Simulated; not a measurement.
AlGaN2: energy along a strain

AlGaN2, P-4m2, a = 3.141 Å, c = 4.424 Å (as given, not relaxed at this level: -5.0 GPa, forces to 0.20 eV/Å). The structure is a Materials Project entry; whether it is the stable form wasn't checked. The program: LDA, PAW, 420 eV, Γ-centred 8×8×6 mesh on 4 atoms, Gaussian smearing 0.05 eV; no spin polarisation. Cell vectors (Å): 3.141 0.000 0.000; 0.000 3.141 0.000; 0.000 0.000 4.424. The cell is strained by x per cent times the pattern (0 0 0 1 0 0) in the order xx yy zz yz xz xy (engineering shears), with fractional coordinates held. y is the free energy over the start, V0 = 10.910 Å³/atom. Symmetry makes y even in x.

```
x (%) y (meV/atom)
-4.00         10.83
-2.00          2.69
 0.00          0.00
 0.50          0.17
 1.00          0.67
 1.50          1.51
 2.50          4.22
 3.00          6.08
 3.50             ?
```

Fit y = c2 x² + c4 x⁴ to the other rows, get the stiffness along the pattern, and predict the missing energy.

Least squares on the rows shown. y = 0.6729 x² + 0.0002524 x⁴. The clamped-ion stiffness p·C·p = 2 × 6.729 eV × 160.2 / 10.910 Å³ = 198 GPa, which is C44 in these axes (second derivative at the start, which stands under stress). At x = 3.50 the fit asked for gives 8.28 meV/atom. The run gave 8.29 meV/atom, so the fit is 0.01 meV/atom too low, a small miss on the scale of the series.

Cost: 9 of the runs behind this (LDA single point; inputs of 4 atoms) took 5.3 to 15 s of wall time each (median 5.8 s), on one thread of Intel Xeon at 2.5 GHz (Skylake/Cascade Lake) or virtual AMD Turin (Zen 5). Launch command: `dft run input.yaml --threads 1 --pin off --max-ram 2560MiB --backend cpu --events-out ev --progress --plain --runs-dir out`. The hosts were shared, so the times are rough. The program was a development build.
